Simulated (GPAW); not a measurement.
The system is V.

```
CELL_PARAMETERS angstrom
2.60429 0.00000 0.00000
-1.30215 2.25538 0.00000
0.00000 0.00000 4.72334
ATOMIC_POSITIONS crystal
V 0.33333 0.66667 0.25000
V 0.66667 0.33333 0.75000
```

This isn't the form of V at room conditions, which is bcc.

Base run:

* Program: GPAW 26.7.0
* Functional: PBEsol
* Potentials or basis: PAW data sets generated in the run's folder for this functional
* Cutoff: 600 eV
* Basis: pw
* k mesh: 9 × 9 × 4
* Occupations: fermi-dirac, width 0.05 eV
* Spin: collinear spin, ferromagnetic start
* Starting moments: [2.0, 2.0] μB
* Hubbard terms: V d U = 6 eV

Its results: pressure 44.5 GPa; net moment 5.98 μB per cell.

Q: The run is repeated on the same cell with these changes: hubbard terms from V d U = 6 eV to none. What comes out?

A: Pressure -5.8 GPa; net moment 0.00 μB per cell.

Caveats: the pressure on the cell as given is tens of GPa (some runs); the U is typed as a test and isn't derived for this compound (some runs).

Not every run made on this cell is shown here.

Wall times with 2 atoms in the input: PBEsol band structure, 92 s; PBEsol+U band structure, 7.8 min. They ran on one thread of Arm Neoverse V1. The times give a sense of scale, and aren't a controlled comparison. The hosts were shared, so the times are rough.
